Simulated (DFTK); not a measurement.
AlBW: single point with PBEsol

Crystal: AlBW.

```
CELL_PARAMETERS angstrom
1.60298 -6.95870 0.00000
1.60298 6.95870 0.00000
0.00000 0.00000 3.10445
ATOMIC_POSITIONS crystal
W 0.90958 0.09042 0.25000
W 0.09042 0.90958 0.75000
Al 0.30014 0.69986 0.75000
Al 0.69986 0.30014 0.25000
B 0.46548 0.53452 0.75000
B 0.53452 0.46548 0.25000
```

The cell comes from a database or a generator and needn't be the stable form of this composition.

```
Program             : DFTK 0.8.2
Task                : single point
Functional          : PBEsol
Potentials or basis : dojo.nc.sr.pbesol.v0_4_1.standard.upf (PBEsol)
Cutoff              : 1034 eV
k mesh              : 9 × 9 × 9
Occupations         : fermi-dirac, width 0.05 eV
Spin                : no spin polarisation
```

* Pressure: -1.4 GPa
* Largest force: 0.132 eV/Å
* Band gap on the k mesh: none (metal or under the smearing width)

Forces in eV/Å, atoms in the order of the input:
```
W    0.000 -0.132  0.000
W    0.000  0.132  0.000
Al   0.000  0.018  0.000
Al   0.000 -0.018  0.000
B    0.000 -0.058  0.000
B    0.000  0.058  0.000
```

Stress tensor (GPa, compression positive):
```
-1.80  0.00  0.00
 0.00 -1.00  0.00
 0.00  0.00 -1.32
```

Levels at points of the mesh, in eV from the Fermi level:
```tsv
k point	band 17	band 18	band 19	band 20	band 21	band 22	band 23	band 24
(0.00, 0.00, 0.00)	-3.06	-0.65	0.08	0.37	1.03	1.12	2.05	2.37
```

It took 19 min on 1 thread of Intel(R) Xeon(R) 6975P-C (Granite Rapids), on a shared host, peak memory 7.2 GiB.

The run has no spin-orbit coupling, so splittings on W are missing.
